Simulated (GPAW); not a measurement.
Runs of GPAW 26.7.0 on WO3. It takes space group Pm-3m (No. 221, cubic). The conventional cell has a = 3.806 Å, b = 3.806 Å, c = 3.806 Å, α = 90.00°, β = 90.00°, γ = 90.00°. Around W (site symmetry m-3m) lie 6 O at 1.90 Å. O (site symmetry 4/mmm) is surrounded by 2 W at 1.90 Å. The cell comes from a database or a generator and needn't be the stable form of this composition.

| task | level | U | k mesh | cutoff (eV) | smearing | band path | band points | response ecut | response k mesh | response bands | gap on the mesh (eV) | pressure (GPa) |
| --- | --- | --- | --- | --- | --- | --- | --- | --- | --- | --- | --- | --- |
| band structure | PBEsol+U | W d U = 4 eV | 7 × 7 × 7 | 800 | fermi-dirac 0.05 eV | GXMGRX,MR | 60 | - | - | - | 1.02 | -0.5 |
| dielectric tensor | PBEsol | - | 6 × 6 × 6 | 600 | fermi-dirac 0.001 eV | - | - | 80 eV | 16 × 16 × 16 | 56 | 0.53 | - |
| band structure | PBEsol+U | W d U = 2 eV | 7 × 7 × 7 | 800 | fermi-dirac 0.05 eV | GXMGRX,MR | 60 | - | - | - | (b) | -1.2 |
| band structure | PBEsol+U | W d U = 1 eV | 7 × 7 × 7 | 800 | fermi-dirac 0.05 eV | GXMGRX,MR | 60 | - | - | - | (c) | (a) |
| band structure | PBEsol+U | W d U = 3 eV | 7 × 7 × 7 | 800 | fermi-dirac 0.05 eV | GXMGRX,MR | 60 | - | - | - | 0.90 | -0.8 |

Alike in all rows: potentials or basis PAW data sets generated in the run's folder for this functional, pw; no spin polarisation; cell as given.

Question: Estimate the missing entries.

Answer: (a) -1.5; (b) 0.79; (c) 0.69.

Caveats: spin-orbit coupling is left out, which moves the levels of the heavy elements; the gap is small at this level, which inflates the dielectric constant (some runs); the long-wavelength limit can be off by several per cent where d states take part (some runs).

A k mesh can miss the band edges, and the runs leave out spin-orbit coupling on W.

Cost: 5 timed runs behind this (inputs of 4 atoms) needed 62 s to 12 min of wall time each (median 66 s), on one thread of Arm Neoverse V1 or Arm Neoverse V2. The hosts were shared with other jobs, which can slow a run.
